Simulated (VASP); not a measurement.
Mg3Sb2:

```
Sb Mg
1.0
     4.58200    0.00000    0.00000
    -2.29100    3.96813    0.00000
     0.00000    0.00000    7.24400
Sb Mg
2 3
Direct
  0.66667 0.33333 0.76500
  0.33333 0.66667 0.23500
  0.00000 0.00000 0.00000
  0.66667 0.33333 0.37000
  0.33333 0.66667 0.63000
```

* Program: VASP 6.6.1
* Task: relaxation of cell and atoms
* Functional: optB88-vdW
* Potentials or basis: VASP PAW PBE potentials, release 64 (Sb, Mg)
* Cutoff: 600 eV
* k mesh: 7 × 7 × 4
* Occupations: fermi-dirac, width 0.05 eV
* Spin: no spin polarisation

At the start: pressure 0.6 GPa; volume 26.34 Å³/atom.

**Question.** How do energy, volume and symmetry change on relaxing?

**Answer.** Over 7 steps the energy falls by 5.9 meV/atom and the volume is 26.45 Å³/atom (+0.4 %); space group P-3m1 (No. 164, to 0.05 Å).

Step by step:
```
step  energy change (eV)  largest force (eV/Å)  pressure (GPa)  volume (Å³)
   1              0.0000                0.4375            0.57       131.71
   2             -0.0196                0.2248           -0.19       133.52
   3             -0.0215                0.1425           -0.50       134.30
   4             -0.0271                0.0848           -0.15       132.99
   5             -0.0282                0.0437            0.10       132.09
   6             -0.0293                0.0138            0.02       132.19
   7             -0.0295                0.0048           -0.02       132.24
```

Final structure:
```
Sb Mg
1.0
     4.58064    0.00000    0.00000
    -2.29032    3.96695    0.00000
     0.00000    0.00000    7.27769
Sb Mg
2 3
Direct
  0.66667 0.33333 0.77340
  0.33333 0.66667 0.22660
  0.00000 0.00000 0.00000
  0.66667 0.33333 0.36804
  0.33333 0.66667 0.63196
```

Caveat: the PAW data sets were made with another functional, which shifts forces and pressure a little.

Time and hardware: the optB88-vdW cell relaxation behind this (5 atoms in its input) took 13 min (wall time) on one MPI rank of Intel Xeon Platinum 8375C (Ice Lake). Launch command: `mpirun -np 1 vasp_std > vasp.out`. The host was shared with other jobs, which can slow a run.
